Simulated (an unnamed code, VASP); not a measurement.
MoP: VASP beside the unnamed code

```
CELL_PARAMETERS angstrom
3.22300 -0.03223 0.00000
-1.63941 2.80731 0.00000
0.00000 0.00000 3.19100
ATOMIC_POSITIONS crystal
Mo 0.00000 0.00000 0.00000
P 0.33333 0.66667 0.50000
```

Change from the starting cell: strain = -0.02.

Alike in both runs: task single point; functional PBE; k mesh 10 × 10 × 8; occupations fermi-dirac, width 0.05 eV; no spin polarisation.

```csv
,VASP,unnamed code
version,VASP 6.6.1,unnamed code
potentials or method,"VASP PAW PBE potentials, release 64 (Mo_sv, P)",unnamed-code PAW
plane-wave cutoff (eV),520,420
valence electrons in the cell,19,19
```

The unnamed code gave:

* gap on the k mesh at the Fermi level (eV): none
* pressure (GPa): 2.6
* largest component of the traceless stress (GPa): 2.81
* rms of the force components (eV/Å): 0.086

**Question.** What did VASP give for the same quantities?

**Answer.** gap on the k mesh at the Fermi level (eV): none; pressure (GPa): 2.7; largest component of the traceless stress (GPa): 2.81; rms of the force components (eV/Å): 0.086.

Atom by atom the forces differ by 0.000 eV/Å (rms over components). A gap of «none» marks a metal or a gap that the smearing closes.

Cost of the runs:

|  | VASP | unnamed code |
| --- | --- | --- |
| wall time | not given | 4.2 s |
| run on | 1 core | 2 threads |
| processor | Intel Xeon 6975P-C (Granite Rapids) | Arm Neoverse V2 |
| launch command | `mpirun -np 1 vasp_std > vasp.out` | `dft run input.yaml --threads 2 --pin off --max-ram 5632MiB --backend cpu --events-out ev --progress --plain --runs-dir out` |

Each run was timed once on a host shared with other jobs, which can slow it. A run may also have computed things that aren't shown. The unnamed code was a development build.
